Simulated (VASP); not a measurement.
SrAlSi, 3 atoms in the cell. The typed cell holds 3 atoms: a = 4.253 Å, b = 4.231 Å, c = 4.773 Å, α = 89.73°, β = 90.66°, γ = 118.69°. The cell comes from a database or a generator and needn't be the stable form of this composition. The cell isn't the ideal one: all atoms moved at random, sigma 0.4 Å a component, cell strained at random, sigma 0.01.

```yaml
Program: VASP 6.6.1
Task: single point
Functional: PBE
Potentials_or_basis: VASP PAW PBE potentials, release 64 (Sr_sv, Al, Si)
Cutoff: 520 eV
k_mesh: 7 × 7 × 6
Occupations: fermi-dirac, width 0.05 eV
Spin: no spin polarisation
Further_INCAR_settings: ALGO = Normal; EDIFF = 1e-07; NBANDS = 16
```

Potentials or basis: VASP PAW PBE potentials, release 64 (Sr_sv, Al, Si).

Command:

```sh
$ cat potpaw_PBE.64/Sr_sv/POTCAR potpaw_PBE.64/Al/POTCAR potpaw_PBE.64/Si/POTCAR > POTCAR
$ mpirun -np 1 vasp_std > vasp.out
```

Hardware: 1 thread of Intel(R) Xeon(R) 6975P-C (Granite Rapids) (shared host).

Q: How long does it take, and how much memory?

A: Wall time 2.2 min on 1 thread of Intel(R) Xeon(R) 6975P-C (Granite Rapids), on a shared host, peak memory 0.33 GiB. Counts: scf iterations 16, k points 148.
